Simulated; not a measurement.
Clean, relaxed (001) surface of Si, space group P6_3/mmc (No. 194) (top face towards +c; atoms held fixed, by place in the list: 1, 2, 3):

```xyz
6
Lattice="3.8249 0.0000 0.0000 -1.9124 3.3125 0.0000 0.0000 0.0000 24.1211" Properties=species:S:1:pos:R:3 pbc="T T T"
Si    1.9124    1.1042    8.5000
Si    0.0000    2.2083    9.2968
Si    0.0000    2.2083   11.6622
Si    1.9124    1.1042   12.4243
Si    1.9124    1.1042   14.8176
Si    0.0000    2.2083   15.4882
```

The calculation used DFT PBEsol, scalar-relativistic, plane waves, PAW. Settings: cutoff 420 eV, Γ-centred mesh 9×9×1 on the computed 6-atom cell, Gaussian smearing of 0.05 eV; no spin polarisation. The cell repeats along c with a dipole correction in the vacuum.

With the adsorbate the run is spin-polarised, so any moments that the slab's own atoms take up count into E_ads.

Si (atom) is adsorbed on the top face, one adsorbate per 12.7 Å², and relaxed from 3 starting sites (fractions of a and b). The adsorption energy is E(slab + adsorbate) − E(slab) − E(free adsorbate, spin-polarised where open-shell). Heights count from the highest slab atom after relaxation. Δφ is the top face's. Δp counts per cell along +c. Bonded neighbours lie within 1.25 times the sum of covalent radii (1.35 for H) and, on that scale, within 12 % of the closest. With the adsorbate the cell is lengthened along c to keep the vacuum.

| start | ends at | E_ads (eV) | height (Å) | shortest contact | Δφ (eV) | Δp (e·Å) |
| --- | --- | --- | --- | --- | --- | --- |
| top (Si) at (0.33, 0.67) | (0.33, 0.67), 1 bonded neighbour (Si) | -3.82 | 2.36 | Si–Si 2.36 Å | +0.89 | -0.067 |
| hollow (Si-Si) at (0.00, 0.00) | (0.00, 0.00), 3 bonded neighbours (Si) | -4.08 | 0.75 | Si–Si 2.33 Å | -0.27 | +0.016 |
| bridge (Si-Si) at (0.00, 0.50) | (0.66, 0.33), 4 bonded neighbours (Si) | -4.13 | 1.33 | Si–Si 2.49 Å | -0.32 | +0.030 |

Among the sites tried, the lowest end comes from the bridge (Si-Si) at (0.00, 0.50) start; other sites may lie lower.

Each end is the local minimum or symmetric point that its start leads to. This isn't the usual crystal structure of Si. The slab is only 7.1 Å thick, so the energies aren't converged with thickness.

For at least one of the starts the bottom face's work function also shifts by over 0.1 eV: the slab is too thin to screen the adsorbate, so the work functions aren't converged with thickness.

Wall time of the runs, where recorded: PBEsol cell relaxation (4 atoms), 8.7 s; PBEsol relaxation (4 runs, 6 to 7 atoms), 16 s to 5.8 min each; PBEsol single point, 2.8 min. They ran on one thread of Intel Xeon 6975P-C (Granite Rapids), where recorded. Launch command of the longest: `dft run input.yaml --threads 1 --pin off --max-ram 3072MiB --backend cpu --events-out ev --progress --plain --runs-dir out`. The times give a sense of scale, and aren't a controlled comparison. Some hosts were shared with other jobs. The program was a development build.
